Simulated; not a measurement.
The system is Li.

```xyz
1
Lattice="-1.7547 1.7547 1.7547 1.7547 -1.7547 1.7547 1.7547 1.7547 -1.7547" Properties=species:S:1:pos:R:3 pbc="T T T"
Li    0.0000    0.0000    0.0000
```

* Program: an electronic-structure code
* Task: relaxation of cell and atoms
* Functional: BLYP
* Dispersion: D3(BJ)
* Potentials or basis: all-electron LAPW, scalar-relativistic
* Basis error allowed: 0.001 eV/atom
* k mesh: 11 × 11 × 11
* Occupations: fermi-dirac, width 0.05 eV
* Spin: no spin polarisation

At the start: volume 21.61 Å³/atom.

**Question.** How do energy, volume and symmetry change on relaxing?

**Answer.** Over 6 steps the energy falls by 78.2 meV/atom and the volume is 15.73 Å³/atom (-27.2 %); space group Im-3m (No. 229, to 0.05 Å).

The path:
```csv
step,energy change (eV),largest force (eV/Å),volume (Å³)
1,0.0000,0.0000,21.61
2,-0.0462,0.0000,19.19
3,-0.0767,0.0000,16.41
4,-0.0781,0.0000,15.58
5,-0.0782,0.0000,15.73
6,-0.0782,0.0000,15.73
```

Final structure:
```
CELL_PARAMETERS angstrom
-1.57848 1.57848 1.57848
1.57848 -1.57848 1.57848
1.57848 1.57848 -1.57848
ATOMIC_POSITIONS crystal
Li 0.00000 0.00000 0.00000
```

The cell as given is a measured one (21.61 Å³/atom); BLYP+D3(BJ) puts the equilibrium volume -27.2 % from it, thermal expansion not counted.

Caveat: the volume moved by over 15 %; the volume moved by -27 % from the deposited cell, more than functionals usually miss.

The BLYP+D3(BJ) cell relaxation behind this took 2.6 s (wall time) on one thread of Arm Neoverse V1, with a peak memory of 0.18 GiB. Launch command: `dft run input.yaml --threads 1 --pin off --max-ram 3072MiB --backend cpu --events-out ev --progress --plain --runs-dir out`. The host was shared, so the time is rough. The program was a development build.
